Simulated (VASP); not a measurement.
# CdO (Monteponite) (Fm-3m) in VASP: notebook, part 3 of 3

VASP 6.6.1. The steps go on from the part before.

### 5 Relaxation of cell and atoms, revPBE

Input file INCAR:

```
PREC = Accurate ; ENCUT = 600
EDIFF = 1E-6 ; ISMEAR = -1
SIGMA = 0.05 ; LREAL = False
LASPH = True ; NELM = 60
ALGO = Normal ; ISIF = 3
LWAVE = False ; LCHARG = False
GGA = RE ; IBRION = 2
NSW = 40 ; EDIFFG = -0.005
```

Input file KPOINTS:

```
regular mesh
0
Gamma
  10 10 10
```

Input file POSCAR:

```
CdO
1.0
    0.0000000000      2.3495000000      2.3495000000
    2.3495000000      0.0000000000      2.3495000000
    2.3495000000      2.3495000000      0.0000000000
Cd O
1 1
Direct
    0.0000000000      0.0000000000      0.0000000000
    0.5000000000      0.5000000000      0.5000000000
```

Potentials or basis: VASP PAW PBE potentials, release 64 (Cd, O).

Command:

```bash
> cat potpaw_PBE.64/Cd/POTCAR potpaw_PBE.64/O/POTCAR > POTCAR
> mpirun -np 1 vasp_std > vasp.out
```

OUTCAR:

```text
PREC = Accurate
   ENCUT = 600
   EDIFF = 1E-6
   ISMEAR = -1
   LREAL = False
   LASPH = True
   NELM = 60
   ISIF = 3
   GGA = RE
   IBRION = 2
   NSW = 40
   EDIFFG = -0.005

 ion  position               nearest neighbor table
   1  0.000  0.000  0.000-   2 2.35   2 2.35   2 2.35   2 2.35   2 2.35   2 2.35
   2  0.500  0.500  0.500-   1 2.35   1 2.35   1 2.35   1 2.35   1 2.35   1 2.35

  LATTYP: Found a face centered cubic cell.
 ALAT       =     4.6990000000

  Lattice vectors:

 A1 = (   0.0000000000,   2.3495000000,   2.3495000000)
 A2 = (   2.3495000000,   0.0000000000,   2.3495000000)
 A3 = (   2.3495000000,   2.3495000000,   0.0000000000)

Analysis of symmetry for initial positions (statically):
=====================================================================
 Subroutine PRICEL returns:
 Original cell was already a primitive cell.

 Routine SETGRP: Setting up the symmetry group for a
 face centered cubic supercell.

 Subroutine GETGRP returns: Found 48 space group operations
 (whereof 48 operations were pure point group operations)
 out of a pool of 48 trial point group operations.

The static configuration has the point symmetry O_h .

Analysis of symmetry for dynamics (positions and initial velocities):
=====================================================================
 Subroutine PRICEL returns:
 Original cell was already a primitive cell.

 Routine SETGRP: Setting up the symmetry group for a
 face centered cubic supercell.

 Subroutine GETGRP returns: Found 48 space group operations
 (whereof 48 operations were pure point group operations)
 out of a pool of 48 trial point group operations.

The dynamic configuration has the point symmetry O_h .

 Subroutine INISYM returns: Found 48 space group operations
 (whereof 48 operations are pure point group operations),
 and found     1 'primitive' translations

----------------------------------------------------------------------------------------
[... 137 lines left out ...]
  ext. energy  EPLUGINS =         0.00000000
  ---------------------------------------------------
  free energy    TOTEN  =        -6.98590741 eV

  energy without entropy =       -6.98536901  energy(sigma->0) =       -6.98563821

------------------------ aborting loop because EDIFF is reached ----------------------------------------

  FORCE on cell =-STRESS in cart. coord.  units (eV):
  Direction    XX          YY          ZZ          XY          YZ          ZX
  --------------------------------------------------------------------------------------
  -------------------------------------------------------------------------------------
  Total        1.7284971      1.7284971      1.7284971     -0.0000000     -0.0000000      0.0000000
  in kB      106.7635228    106.7635228    106.7635228     -0.0000000     -0.0000000      0.0000000
  external PRESSURE =     106.7635228 kB  Pullay stress =       0.0000000 kB
[... 59 lines left out ...]
--------------------------------------- Ionic step        3  -------------------------------------------

 number of electron      17.9999997 magnetization

 Free energy of the ion-electron system (eV)
  ---------------------------------------------------
  ext. energy  EPLUGINS =         0.00000000
  ---------------------------------------------------
  free energy    TOTEN  =        -7.04968531 eV

  energy without entropy =       -7.04912263  energy(sigma->0) =       -7.04940397

 E-fermi :   1.6420     XC(G=0): -11.1179

 val. band max:        1.4660607539   @ k =   0.5000   0.0000   0.0000
 cond. band min:       2.0167188143   @ k =   0.1000   0.0000   0.0000
 fundamental gap:      0.5506580605
 Fermi energy:         1.6419724367

 k-point     1 :       0.0000    0.0000    0.0000
  band No.  band energies     occupation
      1     -15.4275      2.00000
      2      -5.1515      2.00000
      3      -5.1515      2.00000
      4      -5.1515      2.00000
      5      -4.8912      2.00000
      6      -4.8912      2.00000
      7       0.4175      2.00000
      8       0.4175      2.00000
      9       0.4175      2.00000
     10       0.9548      2.00000
     11      16.3986      0.00000
     12      18.0188      0.00000
     13      18.0188      0.00000
[... 354 lines left out ...]
  band No.  band energies     occupation
      1     -14.9337      2.00000
      2      -5.4324      2.00000
      3      -5.1250      2.00000
      4      -4.8893      2.00000
      5      -4.7596      2.00000
      6      -4.6625      2.00000
      7      -1.7206      2.00000
      8      -0.1234      2.00000
      9      -0.0399      2.00000
     10       5.6431      0.00000
     11       9.9809      0.00000
     12      12.1116      0.00000
     13      14.2354      0.00000

 [... further k-points ...]

------------------------ aborting loop because EDIFF is reached ----------------------------------------

  FORCE on cell =-STRESS in cart. coord.  units (eV):
  Direction    XX          YY          ZZ          XY          YZ          ZX
  --------------------------------------------------------------------------------------
  -------------------------------------------------------------------------------------
  Total       -0.0001631     -0.0001631     -0.0001631      0.0000000     -0.0000000     -0.0000000
  in kB       -0.0093295     -0.0093295     -0.0093295      0.0000000     -0.0000000     -0.0000000
  external PRESSURE =      -0.0093295 kB  Pullay stress =       0.0000000 kB
[... 17 lines left out ...]
  FREE ENERGIE OF THE ION-ELECTRON SYSTEM (eV)
  ---------------------------------------------------
  free  energy   TOTEN  =        -7.0496853054 eV

  energy  without entropy=       -7.0491226271  energy(sigma->0) =       -7.04940397

 reached required accuracy - stopping structural energy minimisation
```

Run time: 96 s. Hardware: 1 thread of Intel Xeon Platinum 8175M at 2.50GHz (Skylake/Cascade Lake), shared host; peak memory 0.17 GiB.

What came out:

| Property | Result |
| --- | --- |
| Free energy | -7.0497 eV |
| Relaxed volume | 14.00 Å³/atom |
| Relaxed cell | a = 3.409 Å, b = 3.409 Å, c = 3.409 Å, α = 60.00°, β = 60.00°, γ = 60.00° |
| Space group after relaxing (to 0.05 Å) | Fm-3m (No. 225) |
| Energy gained by relaxing | 31.9 meV/atom |
| Ionic steps | 3 |
| Pressure after relaxing | 0.0 GPa |
| Band gap on the k mesh | none (metal or under the smearing width) |

Step by step:
| step | energy change (eV) | largest force (eV/Å) | pressure (GPa) | volume (Å³) |
| --- | --- | --- | --- | --- |
| 1 | 0.0000 | 0.0000 | 10.68 | 25.94 |
| 2 | -0.0438 | 0.0000 | -4.67 | 29.32 |
| 3 | -0.0638 | 0.0000 | 0.00 | 28.01 |

Final structure:
```cif
data_structure
_symmetry_space_group_name_H-M 'P 1'
_symmetry_Int_Tables_number 1
_cell_length_a 3.4089
_cell_length_b 3.4089
_cell_length_c 3.4089
_cell_angle_alpha 60.000
_cell_angle_beta 60.000
_cell_angle_gamma 60.000
_cell_volume 28.01
loop_
_atom_site_label
_atom_site_type_symbol
_atom_site_fract_x
_atom_site_fract_y
_atom_site_fract_z
_atom_site_occupancy
Cd1 Cd 0.00000 0.00000 0.00000 1
O1 O 0.50000 0.50000 0.50000 1
```

Levels at points of the mesh, in eV from the Fermi level:
| k point | band 6 | band 7 | band 8 | band 9 | band 10 | band 11 | band 12 | band 13 |
| --- | --- | --- | --- | --- | --- | --- | --- | --- |
| (0.00, 0.00, 0.00) | -6.53 | -1.22 | -1.22 | -1.22 | -0.69 | 14.76 | 16.38 | 16.38 |
| (0.50, 0.00, 0.00) | -6.34 | -3.78 | -0.18 | -0.18 | 4.29 | 6.67 | 11.46 | 11.46 |
| (0.50, 0.50, 0.00) | -6.00 | -3.95 | -2.11 | -2.11 | 3.47 | 8.12 | 10.82 | 12.62 |

Caveat: the PAW data sets were made with another functional, which shifts forces and pressure a little; this crystal is a semiconductor, whose small gap the functional closes, so the metal is an error of the method. revPBE gives volumes clearly too large for solids.

### 6 Relaxation of cell and atoms, BLYP

Input file INCAR:

```
AGGAC = 1.0 ; AGGAX = 1.0
ALDAC = 0.0 ; ALDAX = 1.0
ALGO = Normal ; EDIFF = 1E-6
EDIFFG = -0.02 ; ENCUT = 600
GGA = B5 ; IBRION = 2
ISIF = 3 ; ISMEAR = -1
LASPH = True ; LCHARG = False
LREAL = False ; LWAVE = False
NELM = 60 ; NSW = 40
PREC = Accurate ; SIGMA = 0.05
```

Input file KPOINTS:

```
k-points
0
Gamma
  10 10 10
```

POSCAR is that of step 5.

Potentials or basis: VASP PAW PBE potentials, release 64 (Cd, O).

Command:

```bash
> cat potpaw_PBE.64/Cd/POTCAR potpaw_PBE.64/O/POTCAR > POTCAR
> mpirun -np 1 vasp_std > vasp.out
```

It took 2.1 min on 1 thread of Intel Xeon Platinum 8175M at 2.50GHz (Skylake/Cascade Lake), shared host; peak memory 0.17 GiB.

It converged, with:

- Free energy: -6.9640 eV
- Relaxed volume: 14.24 Å³/atom
- Relaxed cell: a = 3.428 Å, b = 3.428 Å, c = 3.428 Å, α = 60.00°, β = 60.00°, γ = 60.00°
- Space group after relaxing (to 0.05 Å): Fm-3m (No. 225)
- Energy gained by relaxing: 48.3 meV/atom
- Ionic steps: 3
- Pressure after relaxing: -0.1 GPa
- Band gap on the k mesh: none (metal or under the smearing width)

Step by step:
```tsv
step	energy change (eV)	largest force (eV/Å)	pressure (GPa)	volume (Å³)
1	0.0000	0.0000	13.33	25.94
2	-0.0639	0.0000	-5.79	30.20
3	-0.0966	0.0000	-0.07	28.49
```

Final structure:
```
Cd O
1.0
     0.00000    2.42405    2.42405
     2.42405    0.00000    2.42405
     2.42405    2.42405    0.00000
Cd O
1 1
Direct
  0.00000 0.00000 0.00000
  0.50000 0.50000 0.50000
```

Levels at points of the mesh, in eV from the Fermi level:
```csv
k point,band 5,band 6,band 7,band 8,band 9,band 10,band 11,band 12,band 13
"(0.00, 0.00, 0.00)",-6.56,-6.56,-1.18,-1.18,-1.18,-0.65,15.23,16.46,16.46
"(0.50, 0.00, 0.00)",-6.37,-6.37,-3.75,-0.18,-0.18,4.46,6.45,11.31,11.31
"(0.50, 0.50, 0.00)",-6.27,-6.04,-3.78,-2.03,-2.03,3.24,8.14,11.14,12.41
```

Caveat: the PAW data sets were made with another functional, which shifts forces and pressure a little; this crystal is a semiconductor, whose small gap the functional closes, so the metal is an error of the method.

### 7 The reference run

An earlier run on the cell as given: functional PBE; potentials or basis VASP PAW PBE potentials, release 64 (Cd, O); cutoff 520 eV; k mesh 10 × 10 × 10; occupations fermi-dirac, width 0.05 eV; no spin polarisation.

* Pressure: 7.6 GPa
* Band gap on the k mesh: none (metal or under the smearing width)

### 8 The runs side by side

```csv
task,level,cell,cutoff (eV),smearing,gap on the mesh (eV),pressure (GPa),relaxed volume (Å³/atom)
single point,PBE,as given,520,gaussian 0.011 eV,none,7.6,-
relaxation of cell and atoms,RPBE,relaxed,600,fermi-dirac 0.05 eV,none,0.0,14.14
relaxation of cell and atoms,revPBE,relaxed,600,fermi-dirac 0.05 eV,none,0.0,14.00
relaxation of cell and atoms,BLYP,relaxed,600,fermi-dirac 0.05 eV,none,-0.1,14.24
single point,PBE,as given,520,fermi-dirac 0.05 eV,none,7.6,-
```

Alike in all rows: potentials or basis VASP PAW PBE potentials, release 64 (Cd, O); no spin polarisation; k mesh 10 × 10 × 10.

Caveats: this crystal is a semiconductor, whose small gap the functional closes, so the metal is an error of the method; the PAW data sets were made with another functional, which shifts forces and pressure a little (some runs).

Total energies depend on the potentials used, so only differences within one code and one set of settings carry meaning.
